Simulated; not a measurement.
**Sr₂LiNb₃O₁₀: field gradients at two levels of theory**

Cell: a computed structure from the Materials Project (it need not be an observed phase), atoms as given.

```cif
data_Sr2LiNb3O10
_symmetry_space_group_name_H-M 'C2'
_symmetry_Int_Tables_number 5
_cell_length_a 5.6535
_cell_length_b 5.6427
_cell_length_c 13.9582
_cell_angle_alpha 90.000
_cell_angle_beta 101.683
_cell_angle_gamma 90.000
loop_
_atom_site_label
_atom_site_type_symbol
_atom_site_symmetry_multiplicity
_atom_site_Wyckoff_symbol
_atom_site_fract_x
_atom_site_fract_y
_atom_site_fract_z
Li Li 2 a 0.5000 0.2500 0.0000
Sr Sr 4 c 0.4165 0.0028 0.3329
Nb4 Nb 2 b 0.5000 0.4941 0.5000
Nb5 Nb 4 c 0.1616 0.0004 0.8232
O7 O 4 c 0.0728 0.9978 0.6457
O8 O 4 c 0.3957 0.7497 0.7917
O9 O 4 c 0.2274 0.0000 0.9548
O13 O 4 c 0.7360 0.2198 0.4997
O14 O 4 c 0.3982 0.2498 0.7962
```

One atom of each set is listed; the run and its k-mesh use a cell of 16 atoms with edges of 3.99, 3.99, 13.96 Å.

First run. Computed with an electronic-structure code: DFT, PBE, plane waves and PAW, scalar-relativistic, 420 eV cutoff, Γ-centred 5×5×2 k-points, Fermi–Dirac smearing 0.02 eV.

```json
{"site": "Li", "V_zz (10²¹ V/m²)": "0.26", "η": "0.00"}
{"site": "Sr", "V_zz (10²¹ V/m²)": "1.95", "η": "0.76"}
{"site": "Nb4", "V_zz (10²¹ V/m²)": "-6.35", "η": "0.33"}
{"site": "Nb5", "V_zz (10²¹ V/m²)": "-0.50", "η": "0.97"}
{"site": "O7", "V_zz (10²¹ V/m²)": "0.23", "η": "0.20"}
{"site": "O8", "V_zz (10²¹ V/m²)": "3.84", "η": "0.82"}
{"site": "O9", "V_zz (10²¹ V/m²)": "-2.90", "η": "0.60"}
{"site": "O13", "V_zz (10²¹ V/m²)": "-1.58", "η": "0.87"}
{"site": "O14", "V_zz (10²¹ V/m²)": "3.13", "η": "0.43"}
```

Second run. The same atoms and settings, except that the functional is r2SCAN and the cutoff is 500 eV.

(1) What does the second run give?

Results:

(1) 

| site | V_zz | η | change of V_zz |
| --- | --- | --- | --- |
| Li | 0.27 | 0.00 | +0.01 |
| Sr | 1.97 | 0.77 | +0.02 |
| Nb4 | -6.42 | 0.33 | -0.07 |
| Nb5 | 0.87 | 0.84 | – |
| O7 | -0.22 | 0.64 | – |
| O8 | 4.05 | 0.73 | +0.21 |
| O9 | -2.60 | 0.63 | +0.30 |
| O13 | -1.70 | 0.93 | -0.12 |
| O14 | 3.29 | 0.36 | +0.16 |

The largest change of V_zz along a kept axis is on O9, from -2.90 to -2.60. The whole tensor moves most on Nb5, by 0.86 along its most changed direction. In per cent, |V_zz| changes by +1 on Sr, +1 on Nb, -10 to +7 on O (all sites that start above 0.5). On Nb5, O7 the largest principal value lies along another axis in the second run, so the two V_zz can't be compared directly.

Without spin–orbit coupling (the program notes it for Nb and Sr) the gradients can shift by some per cent, and by up to a factor of two, as the program warns. With these PAW files V_zz is typically within 2 to 3 % of all-electron values, but misses above 10 % occur on Li.
For the first run: At this cell the principal stresses reach 5 GPa in size with PBE, which can matter for small gradients. The largest force is 1.3 eV/Å, so the atoms aren't at the calculated equilibrium and relaxing them would move these values.
For the second run: At this cell the r2SCAN pressure is -8 GPa, so with r2SCAN the cell would shrink if it were relaxed. The entry's cell may itself be off. The largest force is 1.7 eV/Å, so the atoms aren't at the calculated equilibrium and relaxing them would move these values.

Cost: of two timed runs behind this (inputs of 16 atoms), the shorter took 67 s of wall time and the longer 2 min, on one thread of Intel Xeon Platinum 8488C (Sapphire Rapids). Launch command: `dft run input.yaml --threads 1 --pin off --max-ram 2560MiB --backend cpu --events-out ev --progress --plain --runs-dir out`. The hosts were shared with other jobs. The program was a development build.
